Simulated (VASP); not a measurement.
# NbGa3 under changes of volume

One of the cells (15.968 Å³/atom); the others are scaled copies at fixed shape and fractional positions:

```
Nb Ga
1.0
    -1.90906    1.90906    4.38128
     1.90906   -1.90906    4.38128
     1.90906    1.90906   -4.38128
Nb Ga
1 3
Direct
  0.00000 0.00000 0.00000
  0.25000 0.75000 0.50000
  0.75000 0.25000 0.50000
  0.50000 0.50000 0.00000
```

| Item | Value |
| --- | --- |
| Program | VASP 6.6.1 |
| Functional | PBE |
| Potentials or basis | VASP PAW PBE potentials, release 64 (Nb_sv, Ga_d) |
| Cutoff | 520 eV |
| k mesh | 10 × 10 × 10 |
| Occupations | fermi-dirac, width 0.05 eV |
| Spin | no spin polarisation |

```csv
volume (Å³/atom),energy over the lowest point (meV/atom),pressure (GPa)
14.715,54.37,13.7
15.028,31.26,9.9
15.341,14.95,6.7
15.968,0.00,1.1
16.281,0.13,-1.3
16.594,?,?
```

Problem. What does the run at 16.594 Å³/atom give?

Solution. Energy over the lowest point 4.66 meV/atom; pressure -3.4 GPa.

Worked out: A Birch-Murnaghan fit of order 3 (a polynomial in V^(-2/3)) to the other rows has its minimum at 16.11 Å³/atom with B0 = V·E''(V) = 122 GPa and B' = 4.7 at fixed shape and positions, which overstates the stiffness. It gives 4.63 meV/atom at 16.594 Å³/atom, against the run's 4.66, and -dE/dV = -3.3 GPa, against -3.4.

Energies are extrapolated to zero smearing.

Timing: 6 timed runs behind this (PBE equation of state; inputs of 4 atoms) took 3.5 to 4.3 min of wall time each (median 3.7 min), on one MPI rank of AMD EPYC 9R45 (Zen 5). Launch command: `mpirun -np 1 vasp_std > vasp.out`. The hosts were shared with other jobs.
